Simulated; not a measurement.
The system is YSb.

```xyz
2
Lattice="0.0000 3.0950 3.0950 3.0950 0.0000 3.0950 3.0950 3.0950 0.0000" Properties=species:S:1:pos:R:3 pbc="T T T"
Sb    0.0000    0.0000    0.0000
Y     3.0950    3.0950    3.0950
```

```yaml
Program: an electronic-structure code
Task: relaxation of cell and atoms
Functional: PBEsol
Potentials_or_basis: all-electron LAPW, scalar-relativistic
Basis_error_allowed: 0.001 eV/atom
k_mesh: 8 × 8 × 8
Occupations: fermi-dirac, width 0.05 eV
Spin: no spin polarisation
```

At the start: volume 29.65 Å³/atom.

**Question.** How do energy, volume and symmetry change on relaxing?

**Answer.** Over 5 steps the energy falls by 7.0 meV/atom and the volume is 28.63 Å³/atom (-3.4 %); space group Fm-3m (No. 225, to 0.05 Å).

The path:
| step | energy change (eV) | largest force (eV/Å) | volume (Å³) |
| --- | --- | --- | --- |
| 1 | 0.0000 | 0.0000 | 59.29 |
| 2 | -0.0053 | 0.0000 | 55.74 |
| 3 | -0.0139 | 0.0000 | 57.34 |
| 4 | -0.0139 | 0.0000 | 57.27 |
| 5 | -0.0139 | 0.0000 | 57.27 |

Final structure:
```xyz
2
Lattice="0.0000 3.0593 3.0593 3.0593 0.0000 3.0593 3.0593 3.0593 0.0000" Properties=species:S:1:pos:R:3 pbc="T T T"
Sb    0.0000    0.0000    0.0000
Y     3.0593    3.0593    3.0593
```

Time and hardware: the PBEsol cell relaxation behind this (2 atoms in its input) took 8.9 s of wall time on one thread of AMD EPYC 9R45 (Zen 5), with a peak memory of 0.36 GiB. Command: `dft run input.yaml --threads 1 --pin off --max-ram 3072MiB --backend cpu --events-out ev --progress --plain --runs-dir out`. The host was shared, so the time is rough. The program was a development build.
